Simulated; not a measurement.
The system is TiSe2.

```xyz
3
Lattice="3.5360 0.0000 0.0000 -1.7680 3.0623 0.0000 0.0000 0.0000 6.0040" Properties=species:S:1:pos:R:3 pbc="T T T"
Se    1.7680    1.0208    4.4718
Se    0.0000    2.0415    1.5322
Ti    0.0000    0.0000    0.0000
```

* Program: an electronic-structure code
* Task: relaxation of cell and atoms
* Functional: r2SCAN
* Dispersion: D4
* Potentials or basis: built-in PAW
* Cutoff: 500 eV (not typed: the program's choice for these potentials)
* k mesh: 9 × 9 × 5
* Occupations: fermi-dirac, width 0.05 eV
* Spin: no spin polarisation

At the start: volume 21.67 Å³/atom.

How do energy, volume and symmetry change on relaxing?

It ends after 6 steps and the volume is 22.30 Å³/atom (+2.9 %); space group P-3m1 (No. 164, to 0.05 Å).

The path:
```
step  energy change (eV)  largest force (eV/Å)  volume (Å³)
   1              0.0000                0.1573        65.01
   2             -0.0062                0.0043        66.28
   3             -0.0069                0.0167        66.72
   4             -0.0071                0.0079        66.91
   5             -0.0071                0.0011        66.91
   6             -0.0074                0.0012        66.91
```

Final structure:
```
Se Ti
1.0
     3.54116    0.00000    0.00000
    -1.77058    3.06674    0.00000
     0.00000    0.00000    6.16148
Se Ti
2 1
Direct
  0.66667 0.33333 0.75275
  0.33333 0.66667 0.24725
  0.00000 0.00000 0.00000
```

Caveat: the plane-wave basis is chosen anew once the cell has moved, so the energies of steps on either side of that aren't comparable; the PAW data sets come from PBE, with cores solved anew for the run's functional, which leaves a small shift of forces and pressure.

Time and hardware: the r2SCAN+D4 cell relaxation behind this (3 atoms in its input) took 19 s (wall time) on 2 threads of Intel Xeon 6975P-C (Granite Rapids). The command was `dft run input.yaml --threads 2 --pin off --max-ram 5120MiB --backend cpu --events-out ev --progress --plain --runs-dir out`. The host was shared, and the program was a development build.
